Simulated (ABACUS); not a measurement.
Set up this calculation in ABACUS 3.10.1, as the native input.

```yaml
Task: single point
Functional: PBE
Potentials_or_basis: unnamed-code NC PBE
Cutoff: 1252 eV
Density_cutoff: 5007 eV
Basis: plane waves
k_mesh: 5 × 5 × 5
Occupations: fermi-dirac, width 0.05 eV
Spin: no spin polarisation
Radial_cutoff_of_the_potentials_pseudo_rcut: 7 bohr
SCF_threshold_on_the_density: 1e-08
Max_SCF_steps: 100
Eigensolver: dav
Mixing: broyden
Mixing_share: 0.7
Symmetry_key: 1
```

The system is Cu3Pd.

```xyz
4
Lattice="3.6900 0.0000 0.0000 0.0000 3.6900 0.0000 0.0000 0.0000 3.6900" Properties=species:S:1:pos:R:3 pbc="T T T"
Pd    0.0000    0.0000    0.0000
Cu    1.8450    1.8450    0.0000
Cu    1.8450    0.0000    1.8450
Cu    0.0000    1.8450    1.8450
```

One way to write it, as run:

INPUT

```
INPUT_PARAMETERS
suffix              Cu3Pd
calculation         scf
basis_type          pw
pseudo_dir          ./
symmetry            1
dft_functional      pbe
ecutwfc             92
pseudo_rcut         7
nspin               1
nbands              46
ks_solver           dav
smearing_method     fd
smearing_sigma      0.00367493
scf_thr             1e-08
scf_nmax            100
mixing_type         broyden
mixing_beta         0.7
cal_force           1
cal_stress          1
kpar                4
```

STRU

```
ATOMIC_SPECIES
Pd 106.4200 Pd.upf
Cu 63.5460 Cu.upf

LATTICE_CONSTANT
1.8897261246

LATTICE_VECTORS
3.6900000000 0.0000000000 0.0000000000
0.0000000000 3.6900000000 0.0000000000
0.0000000000 0.0000000000 3.6900000000

ATOMIC_POSITIONS
Direct

Pd
0.0
1
0.0000000000 0.0000000000 0.0000000000 1 1 1

Cu
0.0
3
0.5000000000 0.5000000000 0.0000000000 1 1 1
0.5000000000 0.0000000000 0.5000000000 1 1 1
0.0000000000 0.5000000000 0.5000000000 1 1 1
```

KPT

```
K_POINTS
0
Gamma
5 5 5 0 0 0
```

Potentials or basis: unnamed-code NC PBE, plane waves.

The run is started by

```bash
$ OMP_NUM_THREADS=1 mpirun -np 4 abacus > log
```

Results of the run:

| Property | Result |
| --- | --- |
| Pressure | 4.0 GPa |
| Band gap on the k mesh | none (metal or under the smearing width) |

Run time: 40 s on 4 MPI ranks on AMD EPYC 7571 (shared host), peak memory 0.56 GiB a rank.
